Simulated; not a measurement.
Ta: the effect of functional

Ta:

```xyz
2
Lattice="2.9385 0.0000 0.0000 -1.4693 2.5448 0.0000 0.0000 0.0000 5.2343" Properties=species:S:1:pos:R:3 pbc="T T T"
Ta    0.0000    1.6966    1.3086
Ta    1.4693    0.8483    3.9257
```

This isn't the form of Ta at room conditions, which is bcc.

The cell isn't the ideal one: volume scaled by 1.04.

Alike in all runs:

* Program: an electronic-structure code
* Task: single point
* Potentials or basis: all-electron LAPW, scalar-relativistic
* Cutoff: 244 eV (chosen from the basis error)
* Basis error allowed: 0.001 eV/atom
* k mesh: 11 × 11 × 5
* Occupations: fermi-dirac, width 0.05 eV
* Spin: no spin polarisation

Question: One run gave: pressure -17.9 GPa. Which functional did it use?
A. PBEsol
B. LDA
C. r2SCAN

Answer: B.

| functional | pressure (GPa) |
| --- | --- |
| LDA | -17.9 |
| PBEsol | -13.6 |
| r2SCAN | -10.3 |

Time and hardware: 3 timed runs behind this (inputs of 2 atoms) took 89 s to 1.8 min of wall time each, on one thread of Intel Xeon at 2.5 GHz (Skylake/Cascade Lake). The hosts were shared, so the times are rough. The program was a development build.
